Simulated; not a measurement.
# C, C2 sheet, C4 slab and more: relaxing cell and atoms, single point and relaxing the atoms, part 1 of 2

Aim: for C, C2 sheet, C4 slab and more, 6 runs in a chain (relaxing cell and atoms, single point and relaxing the atoms).

Method: DFT custom functional+rVV10, scalar-relativistic, plane waves, PAW.

**The experiment to reproduce.**

The room-temperature lattice constants, quoted from earlier experiment, are a = 2.462 Å and c = 6.707 Å [6]. X-ray diffraction on SP-1 graphite powder gives a layer spacing of 3.36 Å [8], within 0.01 Å of half that c. A static calculation should be compared with a shorter c: cooling to low temperature removes roughly 0.04 Å, and zero-point motion accounts for a further small expansion. The in-plane constant hardly changes on cooling.

The interlayer energy scatters widely, partly because its definition varies. Thermal desorption of polyaromatic hydrocarbons gives a binding energy of 52 ± 5 meV per carbon atom, which the source identifies with the interlayer cohesive energy; it derives a cleavage energy of 61 ± 5 meV/atom from this [7]. Earlier results quoted there are 43 ± 5 meV/atom from heats of wetting and 35 meV/atom from the radial deformation of multi-wall nanotubes [7]. All these routes are indirect.

Force microscopy at 22 °C in ambient air gives average cohesion energies of 0.328 ± 0.028 J/m² for normal separation and 0.361 ± 0.014 J/m² for shear; the source suggests that friction may slightly raise the shear value [4]. Earlier measurements on micrometre-sized square mesas, quoted there, gave 0.35 and 0.37 ± 0.01 J/m², while one on much smaller circular mesas was about a third lower [4]. Energies of 0.33 to 0.37 J/m² correspond to roughly 54 to 61 meV per surface atom. They belong beside a calculated cleavage energy, not the slightly smaller cost of removing one layer.

Inelastic x-ray scattering on a single crystallite of a natural flake, with a total resolution of 3 meV, places the E2g LO mode at 196.0 meV and the B2g out-of-plane optical mode at 107.6 meV, both near Γ [3]. The out-of-phase layer mode ZO′ lies at 13.6 and 23.3 meV at 0.16 and 0.4 of the way from Γ to M [3]. Extrapolation to Γ falls about 3 meV below the 15.7 meV quoted from neutron scattering, which the source regards as agreement [3]. The two finite-wavevector points make the more direct test of a calculated dispersion.

For the electronic structure, valence-band photoemission from HOPG shows features near 3.0 eV (2p-π), 6.0 eV (2p-σ+π), 8.0 eV (2p-σ) and 10.0 eV (2s-σ) [9]. These suit comparison with a cross-section-weighted density of states, not with band energies at a single k-point. The C 1s binding energy is 284.4 ± 0.05 eV [2]. Room-temperature absorption at the carbon K edge of HOPG has π* and σ* resonances around 285 and 292 eV [5]; the core hole pulls spectral weight to lower energy than in the ground-state density of empty states.

Ellipsometry on HOPG at 23 K and 543.5 nm gives n = 2.645 ± 0.030 and k = 0.964 ± 0.037 [1]. The source lists literature values from 2.15 to 2.73 for n and from 0.57 to 1.94 for k, so k in particular is poorly settled. These are effective isotropic constants, so neither should be equated with a calculated in-plane component.

Sources

[1] "Ellipsometry with polarisation analysis at cryogenic temperatures inside a vacuum chamber" (2013, arXiv:1307.5879)
[2] "Highly Boron-Doped Graphite and Diamond Synthesized From Adamantane and Ortho-Carborane under High Pressure" (2021, arXiv:2108.04709)
[3] "The phonon dispersion of graphite by inelastic x-ray scattering" (2007, arXiv:0705.2418)
[4] "Direct measurements of interfacial adhesion in 2D materials and van der Waals heterostructures in ambient air" (2020, doi:10.1038/s41467-020-19411-7)
[5] "Defect-induced magnetism in graphite through neutron irradiation" (2014, arXiv:1410.1308)
[6] "Defect topology and annihilation by cooperative cascading movement of atoms in highly neutron irradiated graphite" (2020, arXiv:2002.05975)
[7] "The interlayer cohesive energy of graphite from thermal desorption of polyaromatic hydrocarbons" (2003, arXiv:cond-mat/0308451)
[8] "Reversible Fluorination of Graphene: towards a Two-Dimensional Wide Bandgap Semiconductor" (2010, arXiv:1005.0113)
[9] "Chemical Modification of Graphene Oxide by Nitrogenation: An X-ray Absorption and Emission Spectroscopy Study" (2017, doi:10.1038/srep42235)

Compared below:

“The phonon dispersion of graphite by inelastic x-ray scattering”, 2007, arxiv:0705.2418 quotes, for a bulk crystal of C: lattice constant a 2.464 Å; lattice constant c 6.711 Å.

How close the calculation comes is told below.

**1. Starting point**

It takes space group P6_3/mmc (No. 194, hexagonal). Conventional cell: a = 2.460 Å, b = 2.460 Å, c = 6.700 Å, α = 90.00°, β = 90.00°, γ = 120.00°. C (site symmetry -6m2) is surrounded by 3 C at 1.42 Å.

Structure file:

```
CELL_PARAMETERS angstrom
2.46000 0.00000 0.00000
-1.23000 2.13042 0.00000
0.00000 0.00000 6.70000
ATOMIC_POSITIONS crystal
C 0.00000 0.00000 0.00000
C 0.33333 0.66667 0.00000
C 0.00000 0.00000 0.50000
C 0.66667 0.33333 0.50000
```

**2. Relaxing cell and atoms: C, no spin**

Contents of input.yaml:

```yaml
crystal:
  lattice:
    - [2.46, 0.0, 0.0]
    - [-1.23, 2.1304224933, 0.0]
    - [0.0, 0.0, 6.7]
  atoms:
    - { symbol: C, position: [0.0, 0.0, 0.0] }
    - { symbol: C, position: [0.3333333333, 0.6666666667, 0.0] }
    - { symbol: C, position: [0.0, 0.0, -0.5] }
    - { symbol: C, position: [0.6666666667, 0.3333333333, -0.5] }
scf:
  occupations: { method: gaussian, width: 0.05 }
output:
  forces: true
  stress: true
  write_density: true
  write_potential: true
  elf: true
  volumetric_format: npy
hamiltonian:
  xc: { exchange: rpw86, correlation: pbe }
  dispersion: rvv10
kpoints:
  mp_grid: { grid: [12, 12, 4] }
relax:
  f_tol: 0.003
  max_steps: 60
  cell: { stress_tol: 0.02 }
```

Command:

```sh
dft run input.yaml --threads 8 --pin off --max-ram 15360MiB --backend cpu --events-out ev --progress --plain --runs-dir out
```

The program printed:

```text
Warning: RAYON_NUM_THREADS=8 ignored (pool sized by the plan → 8); use --threads N
Engine: dft, x86_64-unknown-linux-gnu
Pseudopotentials: kind: paw
Pseudopotential: C, paw, valence charge 4, recommended cutoff 420 eV (normal), C.paw
Functional definition: unnamed
  exchange = rpw86_x
  correlation = pbe_c + rvv10(6.3, 0.0093)
Crystal: 4 atoms, lattice volume = 35.114 Å³
Basis set: ecut = 420 eV, 665 PW (Γ), exchange–correlation on 40×40×108 points (8 copies of the dense FFT grid, shifted against one another)
Bands: 12, of which v1, the nominal top of the filled ones, is band 8 counted from 1 (7 counted from 0)
Symmetry: 24 space group operations
Space group: P63/mmc (ITA 194), of the structure as read, at distance tolerance 3.3e-5 Å
k-points: 57 of 576
Non-local potential: C, projectors of the file, l = 0: 2, l = 1: 2, l = 2: 1
PAW form: soft (Blöchl's): semilocal exchange-correlation on the pseudo side does not see the compensation charge
rVV10 density: all electrons in the spheres
PAW frozen core: C, regenerated for the run's functional, and the local potential with it (the file was generated under x = pbe(κ = 0.804, μ = 0.2195149727645171), c = pbe(β = 0.06672455060314922))
PAW one-centre angular grid: C, 110 points (default); XC on 64 Gauss nodes
Initial density: superposition of atomic densities (neutral atoms: chi_scale 0, normalization atom), corrected by the library's trained network
Initial wavefunctions: pseudopotential atomic-orbital guess
Functional: x = rpw86, c = pbe(β = 0.06672455060314922) + rvv10(b = 6.3, C = 0.0093)
SCF iter   1: F=—  HF=-1016.277512 eV  |F-HF|=—  |Δ(HF+E_count)|=         —  Δρ=8.36e-3  dr2=1.54e-2  ethr=1.77e-3  ⟨swp⟩=5.3  Hψ=3677  notcnv=0
preconditioner: auto → none  [metal: Δε(μ)=0.007 eV  Ē_g=15.710 eV  σ=0.050 eV  W_gap=0.08  n_scr=4 (ndim 8)  ℏωp=25.1 eV  f_vac=0.001  D(μ)=0.74/eV (n_scr^D=4)  sad-step TF]
SCF iter   2: F=—  HF=-1016.274376 eV  |F-HF|=—  |Δ(HF+E_count)|=   3.14e-3  Δρ=4.71e-3  dr2=5.08e-3  ethr=9.60e-5  ⟨swp⟩=1.1  Hψ=1151  notcnv=0
SCF iter   3: F=—  HF=-1016.272637 eV  |F-HF|=—  |Δ(HF+E_count)|=   1.74e-3  Δρ=3.05e-4  dr2=1.32e-5  ethr=3.17e-5  ⟨swp⟩=2.4  Hψ=1257  notcnv=0
SCF iter   4: F=—  HF=-1016.272646 eV  |F-HF|=—  |Δ(HF+E_count)|=   8.84e-6  Δρ=6.75e-5  dr2=1.23e-6  ethr=8.27e-8  ⟨swp⟩=2.0  Hψ=1136  notcnv=0
iter 5 did not close the SCF: its close was put off for the readings that it lacked (scf_convergence_deferred on its scf_iter line)
SCF iter   5: F=-1016.272646 eV  HF=-1016.272646 eV  |F-HF|=1.07e-8  |Δ(HF+E_count)|=   1.19e-7  Δρ=9.38e-6  dr2=2.35e-8  ethr=7.67e-9  ⟨swp⟩=2.6  Hψ=1152  notcnv=0
SCF iter   6: F=-1016.272646 eV  HF=-1016.272646 eV  |F-HF|=7.62e-11  |Δ(HF+E_count)|=   3.09e-9  Δρ=1.31e-6  dr2=2.59e-10  ethr=1.47e-10  ⟨swp⟩=5.9  Hψ=4051  notcnv=0
SCF 1 converged in 6 iterations: F = -1016.272646 eV  dr2 = 2.59e-10
relax step   1: F+E_penalty+E_count = -1016.27264585 eV  Δ(F+E_penalty+E_count) = +0.000e0 eV  max|allowed force component| = 4.163e-16 eV/Å  Δτ_max = 0.0000 Å  P = +3.552 GPa  Ω = 35.114 Å³  (6 SCF iters, dr2 threshold 1.00e-7 eV, accepted)
[... 15 lines left out ...]
relax step   2: F+E_penalty+E_count = -1016.27572139 eV  Δ(F+E_penalty+E_count) = -3.076e-3 eV  max|allowed force component| = 9.714e-16 eV/Å  Δτ_max = 0.0000 Å  P = +1.078 GPa  Ω = 35.456 Å³  energy of the carried Pulay correction = -1.260e-3 eV  (6 SCF iters, dr2 threshold 4.00e-7 eV, accepted)
[... 14 lines left out ...]
relax step   3: F+E_penalty+E_count = -1016.27597243 eV  Δ(F+E_penalty+E_count) = -2.510e-4 eV  max|allowed force component| = 2.683e-16 eV/Å  Δτ_max = 0.0000 Å  P = +0.014 GPa  Ω = 35.526 Å³  energy of the carried Pulay correction = -1.480e-3 eV  (6 SCF iters, dr2 threshold 4.00e-7 eV, accepted)
[... 17 lines left out ...]
relax step   4: F+E_penalty+E_count = -1016.27739279 eV  Δ(F+E_penalty+E_count) = -1.420e-3 eV  max|allowed force component| = 1.388e-16 eV/Å  Δτ_max = 0.0000 Å  P = +0.083 GPa  Ω = 35.526 Å³  stress off target by 8.52e-2 GPa  SCF on the basis re-selected at this cell (its energy is not comparable with the rows above)  (8 SCF iters)
[... 14 lines left out ...]
relax step   5: F+E_penalty+E_count = -1016.27715734 eV  Δ(F+E_penalty+E_count) = +2.354e-4 eV  max|allowed force component| = 6.014e-16 eV/Å  Δτ_max = 0.0000 Å  P = +0.001 GPa  Ω = 35.588 Å³  energy of the carried Pulay correction = -2.501e-4 eV  (6 SCF iters, accepted)
[... 17 lines left out ...]
relax step   6: F+E_penalty+E_count = -1016.27733352 eV  Δ(F+E_penalty+E_count) = -1.762e-4 eV  max|allowed force component| = 6.476e-16 eV/Å  Δτ_max = 0.0000 Å  P = +0.006 GPa  Ω = 35.588 Å³  stress off target by 8.59e-3 GPa  SCF on the basis re-selected at this cell (its energy is not comparable with the rows above)  (8 SCF iters)
basis re-selected at this cell: Δ(F+E_penalty+E_count) = -1.762e-4 eV, ΔP = +0.005 GPa vs the last step (what re-selecting the basis moved, of the pressure what is left beyond the Pulay correction that the steps carried, after the strain that the cell walked since its last selection, with what the two solves' SCF thresholds leave and, on support functions, any second-order correction that the steps lacked; it is no measure of the basis error at this ecutwfc). This SCF's stress stands 8.59e-3 GPa from its target on what of the cell is left free (relax.cell.stress_tol is 2.00e-2 GPa) and its largest allowed force component is 6.48e-16 eV/Å (relax.f_tol is 3.00e-3 eV/Å): within both
SCF converged after 8 iterations
Free energy (F): -1016.277334 eV
Harris-Foulkes:  -1016.277334 eV  (|F-HF|=2.27e-13)
Internal energy: -1016.276399 eV  (E = F + TS)
E sigma→0 (E₀):  -1016.276866 eV
Entropy (-TS):   -0.000934 eV (-0.234 meV/atom)
Fermi energy:    6.864588 eV
--- Per-component energies (eV) ---
  E_band       = -35.437546
  E_kinetic    = 364.089943
  E_local      = -616.207023  (includes V_loc(G=0)·N_el)
  E_nonlocal   = 111.231021
  E_hartree    = 185.605570
  E_xc         = -191.665899
  E_vxc        = -237.788882  (∫ρ·V_xc dr)
  E_paw        = -410.500360  (= ΣΔE_a)
  E_vpaw       = -27.973767  (= ΣTr[D̂ρ^β])
  E_aug_tail   = 0.000023  (compensation charges beyond the density's cutoff)
  E_ewald      = -458.812421
  E_core_change = -0.017253  (= ΣΔE_core)
  E_smearing   = -0.000934  (= −TS)
  E_closure    = 0.000000  (closes the sum)
  Σ components = -1016.277334   (vs F -1016.277334, Δ=0.00e0)
--- Forces (eV/Å), atoms counted from 1 ---
  atom   1  C      0.00000000    -0.00000000     0.00000000
  atom   2  C      0.00000000     0.00000000    -0.00000000
  atom   3  C      0.00000000     0.00000000    -0.00000000
  atom   4  C     -0.00000000    -0.00000000     0.00000000
  max |Σ_I F_I| component: 1.48e-16 eV/Å
--- Stress (GPa, compression-positive) ---
        0.004477      -0.000000       0.000000
       -0.000000       0.004477      -0.000000
        0.000000      -0.000000       0.008591
  P = ⅓ Tr σ = 0.0058 GPa (0.058 kbar)
--- Band table (eV; the first three rows and the last of 57) ---
  k-point 0: bands = ["-12.6613", "-12.3568", "-1.6237", "0.4039", "3.7854", "3.7854", "3.8028", "3.8028", "10.7195", "15.2204", "15.2204", "15.2706"]
  k-point 1: bands = ["-12.6192", "-12.4041", "-1.3724", "0.0437", "3.7881", "3.7881", "3.8003", "3.8003", "11.4686", "15.2263", "15.2263", "15.2633"]
  k-point 2: bands = ["-12.5142", "-12.5142", "-0.7154", "-0.7154", "3.7938", "3.7938", "3.7938", "3.7938", "13.3553", "13.3553", "15.2441", "15.2441"]
  k-point 56: bands = ["-5.6713", "-5.6713", "-5.6646", "-5.6646", "-3.5652", "-3.5652", "6.8636", "6.8636", "6.8821", "6.8821", "16.8005", "16.8005"]
--- Relaxed structure (4 steps of the walk, 4 accepted, 2 SCFs on fresh bases) ---
  F+E_penalty+E_count = -1016.27733352 eV   max|allowed force component| = 6.476e-16 eV/Å   (the final SCF, on the basis selected at the relaxed cell)
  cell:  # Å, volume = 35.5877 Å³
    - [2.470349781510989, -1.2056903838641583e-33, 1.543283691346123e-33]
    - [-1.2351748907554945, 2.139385667021854, -9.804735459780559e-34]
    - [4.268928147756413e-33, -6.567581765779096e-34, 6.733685635299235]
  atoms:
    - { symbol: C, position: [2.821324291084939e-32, 3.4714104876795866e-32, -4.49331253544169e-35] }
    - { symbol: C, position: [0.3333333333333332, 0.6666666666666665, 2.576964332071305e-35] }
    - { symbol: C, position: [-2.9883426060457307e-32, -3.4714104876795866e-32, -0.49999999999999994] }
    - { symbol: C, position: [0.6666666666666666, 0.3333333333333332, -0.49999999999999994] }
```

Run time: 3.7 s. Hardware: 8 threads of Intel Xeon Platinum 8259CL at 2.50GHz (Skylake/Cascade Lake), shared host; peak memory 0.44 GiB.

The steps of the relaxation:

```
step  E - E(step 1) (eV/cell)  largest force component (eV/Å)  pressure (GPa)  volume (Å³)
   1                   0.0000                          0.0000            3.55        35.11
   2                  -0.0031                          0.0000            1.08        35.46
   3                  -0.0033                          0.0000            0.01        35.53
   4                  -0.0047                          0.0000            0.08        35.53
   5                  -0.0045                          0.0000            0.00        35.59
   6                  -0.0047                          0.0000            0.01        35.59
```

Step 1 is the start. Steps 4, 6 each repeat the geometry before them on a plane-wave basis chosen anew, so the energy can jump there without any move.

|  | before | after | change |
| --- | --- | --- | --- |
| a (Å) | 2.460 | 2.470 | +0.4 % |
| b (Å) | 2.460 | 2.470 | +0.4 % |
| c (Å) | 6.700 | 6.734 | +0.5 % |
| volume (Å³/atom) | 8.78 | 8.90 | +1.4 % |
| shortest distance (Å) | 1.420 | 1.426 | +0.4 % |
| space group (0.01 Å) | P6_3/mmc | P6_3/mmc | same |

Forces and stress were held to the start's 24 operations: a distortion of lower symmetry was not tested.

Density in a lattice plane of the grid's cell (edges 2.47 and 6.73 Å, at 0.000 of the third edge), which holds C.

Ten even steps from ' ' (0.03 e/Å³) to '@' (1.93 e/Å³):
```
####++------++##
----::......::--
..              
                
                
                
..              
----::......::--
####++------++##
@@@@##++==++##@@
####++------++##
----::......::--
..              
                
                
                
..              
----::......::--
####++------++##
@@@@##++==++##@@
```
Columns run along the first of these edges and rows up along the second, over one cell in 8 and 20 even steps from the bottom left corner. Atoms in the plane (fractional): C at (0.00, 1.00), C at (1.00, 0.50).

ELF in the same plane.

Values, 12 rows by 6 columns:
```
0.54 0.69 0.66 0.48 0.66 0.69
0.42 0.38 0.25 0.19 0.25 0.38
0.03 0.03 0.02 0.02 0.02 0.03
0.42 0.38 0.25 0.19 0.25 0.38
0.54 0.69 0.66 0.48 0.66 0.69
0.01 0.57 0.79 0.55 0.79 0.57
0.54 0.69 0.66 0.48 0.66 0.69
0.42 0.38 0.25 0.19 0.25 0.38
0.03 0.03 0.02 0.02 0.02 0.03
0.42 0.38 0.25 0.19 0.25 0.38
0.54 0.69 0.66 0.48 0.66 0.69
0.01 0.57 0.79 0.55 0.79 0.57
```
Columns run along the first of these edges and rows up along the second, over one cell in 6 and 12 even steps from the bottom left corner. Atoms in the plane (fractional): C at (0.00, 1.00), C at (1.00, 0.50).

Both are smooth fields of the valence electrons: close to the nuclei they are not physical.

Maxima of ELF outside the ion cores: 0.94 on the C–C line, 0.7 Å from C.

**3. Single point: C2 sheet**

Contents of input.yaml:

```yaml
crystal:
  lattice:
    - [2.46, 0.0, 0.0]
    - [-1.23, 2.1304224933, 0.0]
    - [0.0, 0.0, 18.0]
  atoms:
    - { symbol: C, position: [0.0, 0.0, 0.5] }
    - { symbol: C, position: [0.3333333333, 0.6666666667, 0.5] }
scf:
  occupations: { method: gaussian, width: 0.05 }
output:
  forces: true
hamiltonian:
  xc: { exchange: rpw86, correlation: pbe }
  dispersion: rvv10
kpoints:
  mp_grid: { grid: [12, 12, 1] }
```

Command:

```sh
dft run input.yaml --threads 8 --pin off --max-ram 15360MiB --backend cpu --events-out ev --progress --plain --runs-dir out
```

The program printed, shortened:

```text
[...]
SCF converged after 6 iterations
Free energy (F): -507.999183 eV
[...]
E sigma→0 (E₀):  -507.998791 eV
Entropy (-TS):   -0.000784 eV (-0.392 meV/atom)
Fermi energy:    -2.126598 eV
[...]
--- Forces (eV/Å), atoms counted from 1 ---
  atom   1  C      0.00000000    -0.00000000    -0.00000000
  atom   2  C      0.00000000     0.00000000     0.00000000
[...]
```

It took 0.84 s on 8 threads of Intel Xeon Platinum 8259CL at 2.50GHz (Skylake/Cascade Lake), shared host; peak memory 0.45 GiB.

**4. Relaxing the atoms: C4 slab**

Contents of input.yaml:

```yaml
crystal:
  lattice:
    - [2.46, 0.0, 0.0]
    - [-1.23, 2.1304224933, 0.0]
    - [0.0, 0.0, 21.35]
  atoms:
    - { symbol: C, position: [0.0, 0.0, 0.5784543326] }
    - { symbol: C, position: [0.3333333333, 0.6666666667, 0.5784543326] }
    - { symbol: C, position: [0.0, 0.0, 0.4215456674] }
    - { symbol: C, position: [0.6666666667, 0.3333333333, 0.4215456674] }
scf:
  occupations: { method: gaussian, width: 0.05 }
output:
  forces: true
hamiltonian:
  xc: { exchange: rpw86, correlation: pbe }
  dispersion: rvv10
kpoints:
  mp_grid: { grid: [12, 12, 1] }
relax:
  f_tol: 0.003
  max_steps: 40
```

Command:

```sh
dft run input.yaml --threads 8 --pin off --max-ram 15360MiB --backend cpu --events-out ev --progress --plain --runs-dir out
```

The program printed, shortened:

```text
Warning: RAYON_NUM_THREADS=8 ignored (pool sized by the plan → 8); use --threads N
[...]
[... 3 set-up lines as earlier in the session ...]
[...]
Crystal: 4 atoms, lattice volume = 111.892 Å³
Basis set: ecut = 420 eV, 2117 PW (Γ), exchange–correlation on 40×40×320 points (8 copies of the dense FFT grid, shifted against one another)
Bands: 12, of which v1, the nominal top of the filled ones, is band 8 counted from 1 (7 counted from 0)
Symmetry: 12 space group operations
Space group: P-3m1 (ITA 164), of the structure as read, at distance tolerance 4.8e-5 Å
k-points: 19 of 144
[...]
rVV10 density: all electrons in the spheres
[...]
SCF iter   1: F=—  HF=-1016.124482 eV  |F-HF|=—  |Δ(HF+E_count)|=         —  Δρ=5.10e-3  dr2=2.24e-2  ethr=1.77e-3  ⟨swp⟩=6.5  Hψ=1564  notcnv=0
[...]
SCF converged after 5 iterations
Free energy (F): -1016.120465 eV
[...]
E sigma→0 (E₀):  -1016.120073 eV
Entropy (-TS):   -0.000784 eV (-0.196 meV/atom)
Fermi energy:    -0.723446 eV
[...]
--- Forces (eV/Å), atoms counted from 1 ---
  atom   1  C      0.00000000    -0.00000000    -0.00010202
  atom   2  C      0.00000000     0.00000000    -0.00007465
  atom   3  C      0.00000000     0.00000000     0.00010202
  atom   4  C      0.00000000    -0.00000000     0.00007465
[...]
--- Relaxed structure (6 steps of the walk, 5 accepted, 0 SCFs on fresh bases) ---
  F+E_penalty+E_count = -1016.12046452 eV   max|allowed force component| = 1.020e-4 eV/Å
  atoms:
    - { symbol: C, position: [7.7491205400170335e-19, -1.4464210365331617e-33, 0.5796606752250949] }
    - { symbol: C, position: [0.3333333333333333, 0.6666666666666667, 0.5796964394515656] }
    - { symbol: C, position: [-7.749120540017044e-19, 1.4464210365331617e-33, 0.4203393247749051] }
    - { symbol: C, position: [0.6666666666666667, 0.3333333333333333, 0.4203035605484344] }
```

Run time: 4 s. Hardware: 8 threads of Intel Xeon Platinum 8259CL at 2.50GHz (Skylake/Cascade Lake), shared host; peak memory 0.54 GiB.

Relaxation path:

| step | energy from step 1 (eV/cell) | largest force component (eV/Å) |
| --- | --- | --- |
| 1 | 0.0000 | 0.0248 |
| 2 | 0.0035 | 0.0310 |
| 3 | -0.0005 | 0.0049 |
| 4 | -0.0005 | 0.0196 |
| 5 | -0.0005 | 0.0063 |
| 6 | -0.0005 | 0.0001 |

Step 1 is the start. Step 2 was tried and not accepted.

(Continued in part 2 of 2.)
